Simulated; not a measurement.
Crystal: BiSe.

```
Bi Se
1.0
     0.00000    2.99500    2.99500
     2.99500    0.00000    2.99500
     2.99500    2.99500    0.00000
Bi Se
1 1
Direct
  0.00000 0.00000 0.00000
  0.50000 0.50000 0.50000
```

Measurements of this composition are mostly on another form, of space group No. 164.

| Item | Value |
| --- | --- |
| Program | unnamed code |
| Task | relaxation of cell and atoms |
| Functional | B3LYP |
| Potentials or basis | built-in PAW |
| Cutoff | 420 eV (not typed: the program's choice for these potentials) |
| k mesh | 4 × 4 × 4 |
| Occupations | fermi-dirac, width 0.05 eV |
| Spin | no spin polarisation |

At the start: volume 26.87 Å³/atom.

Task: Where does the relaxation end?

Result: It ends after 5 steps and the volume is 30.22 Å³/atom (+12.5 %); space group Fm-3m (No. 225, to 0.05 Å).

Step by step:
| step | energy change (eV) | largest force (eV/Å) | volume (Å³) |
| --- | --- | --- | --- |
| 1 | 0.0000 | 0.0000 | 53.73 |
| 2 | -0.1505 | 0.0000 | 61.98 |
| 3 | -0.1570 | 0.0000 | 60.72 |
| 4 | -0.1572 | 0.0000 | 60.44 |
| 5 | -0.1584 | 0.0000 | 60.44 |

Final structure:
```xyz
2
Lattice="0.0000 3.1149 3.1149 3.1149 0.0000 3.1149 3.1149 3.1149 0.0000" Properties=species:S:1:pos:R:3 pbc="T T T"
Bi    0.0000    0.0000    0.0000
Se    3.1149    3.1149    3.1149
```

Caveat: the k mesh is coarse (spacing up to 0.45 Å⁻¹), so the values aren't converged, least of all with exact exchange; the plane-wave basis is chosen anew once the cell has moved, so the energies of steps on either side of that aren't comparable; the volume moved by +12 % from the deposited cell, more than functionals usually miss; the PAW data sets come from PBE, with cores solved anew for the run's functional, which leaves a small shift of forces and pressure.

Time and hardware: a run of the B3LYP cell relaxation behind this (2 atoms in its input) took 52 s on 2 threads of Arm Neoverse V1, with a peak memory of 0.86 GiB. The command was `dft run input.yaml --threads 2 --pin off --max-ram 5632MiB --backend cpu --events-out ev --progress --plain --runs-dir out`. The host was shared with other jobs. The program was a development build.
